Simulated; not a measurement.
**TiSi: the effect of functional**

Crystal: TiSi.

```
CELL_PARAMETERS angstrom
3.77345 0.00000 0.00000
0.00000 1.79457 2.12512
0.00000 -1.79457 2.12512
ATOMIC_POSITIONS crystal
Ti 0.00000 0.04484 0.04484
Si 0.50000 0.55666 0.55666
```

The cell comes from a database or a generator and needn't be the stable form of this composition.

The cell isn't the ideal one: volume scaled by 0.98.

Alike in all runs:

| Item | Value |
| --- | --- |
| Program | unnamed code |
| Task | single point |
| Potentials or basis | all-electron LAPW, scalar-relativistic |
| Cutoff | 241 eV (chosen from the basis error) |
| Basis error allowed | 0.001 eV/atom |
| k mesh | 7 × 10 × 10 |
| Occupations | fermi-dirac, width 0.05 eV |
| Spin | no spin polarisation |

Task: One run gave: pressure 0.9 GPa; largest force 0.05 eV/Å. Which functional did it use?
A. r2SCAN
B. PBEsol
C. LDA

Result: A.

```tsv
functional	pressure (GPa)	largest force (eV/Å)
LDA	-5.4	0.04
PBEsol	-1.8	0.05
r2SCAN	0.9	0.05
```

Wall times with 2 atoms in the input: LDA single point, 41 s; PBEsol single point, 41 s; r2SCAN single point, 49 s. They ran on one thread of Arm Neoverse N1. The times give a sense of scale, and aren't a controlled comparison. The hosts were shared, so the times are rough. The program was a development build.
